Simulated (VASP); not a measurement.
Input of a VASP 6.6.1 run:

File INCAR:

```
SYSTEM = HCl
PREC = Accurate ; ENCUT = 600
EDIFF = 1E-6 ; ISMEAR = 0
SIGMA = 0.01 ; LREAL = .FALSE.
LASPH = .TRUE. ; NELM = 100
ALGO = Normal ; ISIF = 3
LWAVE = .FALSE. ; LCHARG = .FALSE.
GGA = PS ; IBRION = 2
NSW = 80 ; EDIFFG = -0.001
```

The input KPOINTS:

```
regular mesh
0
G
  8 8 8
  0 0 0
```

POSCAR

```
HCl
1.0
   -1.9644076215      1.9706175725      2.6281560962
    1.9644076215     -1.9706175725      2.6281560962
    1.9644076215      1.9706175725     -2.6281560962
H Cl
1 1
Direct
    0.7104031446      0.7104031446      0.0000000000
    0.9575968554      0.9575968554      0.0000000000
```

Potentials or basis: VASP PAW PBE potentials, release 64 (H, Cl).

Run with:

```console
$ cat potpaw_PBE.64/H/POTCAR potpaw_PBE.64/Cl/POTCAR > POTCAR
$ mpirun -np 1 vasp_std > vasp.out
```

Task: Estimate the relaxed cell.

Result: a = 3.829 Å, b = 3.829 Å, c = 3.829 Å, α = 118.52°, β = 118.55°, γ = 92.56°.

Task: What does it give for the band gap on the k mesh?

Result: 5.11 eV, direct.

Step by step:
```tsv
step	energy change (eV)	largest force (eV/Å)	pressure (GPa)	volume (Å³)
1	0.0000	0.1082	-0.20	40.70
2	0.0014	0.3050	0.55	40.55
3	-0.0002	0.0031	-0.01	40.66
4	-0.0002	0.0007	-0.01	40.66
5	-0.0002	0.0004	0.00	40.65
6	-0.0002	0.0004	0.00	40.63
7	-0.0003	0.0017	0.01	40.59
8	-0.0003	0.0036	0.01	40.51
9	-0.0003	0.0053	0.02	40.47
10	-0.0003	0.0074	0.03	40.39
11	-0.0003	0.0062	0.02	40.43
12	-0.0001	0.1035	-0.18	40.48
13	-0.0003	0.0015	0.01	40.43
14	-0.0003	0.0008	0.01	40.46
15	-0.0003	0.0020	0.00	40.54
16	-0.0003	0.0235	-0.04	40.58
17	-0.0003	0.0005	0.00	40.54
```

Caveat: the PAW data sets were made with another functional, which shifts forces and pressure a little. A k mesh can miss the band edges.

The PBEsol cell relaxation behind this (2 atoms in its input) took 2.1 min (wall time) on one MPI rank of AMD EPYC 9R45 (Zen 5). The host was shared, so the time is rough.
